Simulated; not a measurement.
# A vibration from a frozen displacement in TaRu

Method: DFT PBEsol, scalar-relativistic, plane waves, PAW. The runs took a 420 eV cutoff, a Γ-centred 16×16×14 mesh and Gaussian smearing (0.15 eV). Spin–orbit coupling is left out, which matters for the heavy elements here. No spin polarisation. Energies are free energies at this smearing, counted from the undisturbed cell; pressure is positive in compression.

The starting cell (as given, not relaxed at this level; it stands at -5.2 GPa, and it needn't be the usual structure):

```
CELL_PARAMETERS angstrom
3.05300 0.00000 0.00000
0.00000 3.05300 0.00000
0.00000 0.00000 3.38900
ATOMIC_POSITIONS crystal
Ta 0.50000 0.50000 0.50000
Ru 0.00000 0.00000 0.00000
```

Every Ru atom is moved by x along the Cartesian unit vector (-0.556, -0.556, -0.617); the cell and all other atoms stay fixed. The cell's volume is 31.59 Å³; the moved atoms weigh 101.070 u together and the others 180.948 u. Some rows repeat others by symmetry and weren't run.

```csv
x (Å),ΔE (meV/cell),total force on the moved atoms along the move (eV/Å),pressure (GPa)
-0.5000,844.91,4.5073,16.8082
-0.4375,598.38,3.4261,11.1174
-0.3750,411.51,2.5915,6.4322
-0.3125,270.35,1.9489,2.6602
-0.2500,165.32,1.4333,-0.2831
-0.1875,89.40,1.0046,-2.4816
-0.1250,38.53,0.6328,-3.9936
-0.0625,9.44,0.3040,-4.8741
0.0000,0.00,0.0000,-5.1630
0.0625,9.44,-0.3040,-4.8741
0.1250,38.53,-0.6328,-3.9936
0.1875,89.40,-1.0046,-2.4816
0.2500,165.32,-1.4333,-0.2831
0.3125,270.35,-1.9489,2.6602
0.3750,411.51,-2.5915,6.4322
0.4375,598.38,-3.4261,11.1174
0.5000,844.91,-4.5073,16.8082
```

Task: What frequency belongs to this motion?

Result: The force constant is k = −dF/dx = 4.864 eV/Å², from the parabola through x = -0.0625, 0 and 0.0625. In every cell the moved atoms swing against the rest, so the mass is μ = m₁m₂/(m₁ + m₂) = 64.848 u, and ν̃ = 521.5 cm⁻¹ × √(|k|/μ) = 143 cm⁻¹, at this cell's pressure of -5.2 GPa. The pattern needn't be a normal mode: ν̃² is then a weighted mean of the squared nonzero frequencies at the zone centre of this cell, so it lies between the lowest and the highest of them.

Task: How far does the harmonic law reach?

Result: At x = -0.500 Å, kx²/2 = 607.98 meV against the computed 844.91 meV (+39.0 %): the well stiffens in this direction at large amplitude.

Task: The pressure changes with x². What does that say about the frequency under compression?

Result: With E = k(V)x²/2, k ∝ V^(−2γ) and x scaling with the cell as V^(1/3), P − P0 = −∂E/∂V = (2γ − 2/3) ΔE/V. At x = 0.1250 Å, V(P − P0) = 31.59 × 1.16933 / 160.2 eV = 230.54 meV and ΔE = 38.53 meV, so γ = 1/3 + V(P − P0)/(2ΔE) = 3.32. This is the Grüneisen parameter of the motion under uniform scaling of the cell: shrinking the cell evenly by 1 % in volume raises the frequency by about 3.32 %.

In a metal these slopes depend on the k mesh and the smearing.

Timing: 9 of the runs behind this (PBEsol single point; inputs of 2 atoms) took 11 to 59 s of wall time each (median 39 s), on one thread of Arm Neoverse V2. Launch command: `dft run input.yaml --threads 1 --pin off --max-ram 2560MiB --backend cpu --events-out ev --progress --plain --runs-dir out`. The hosts were shared with other jobs. The program was a development build.
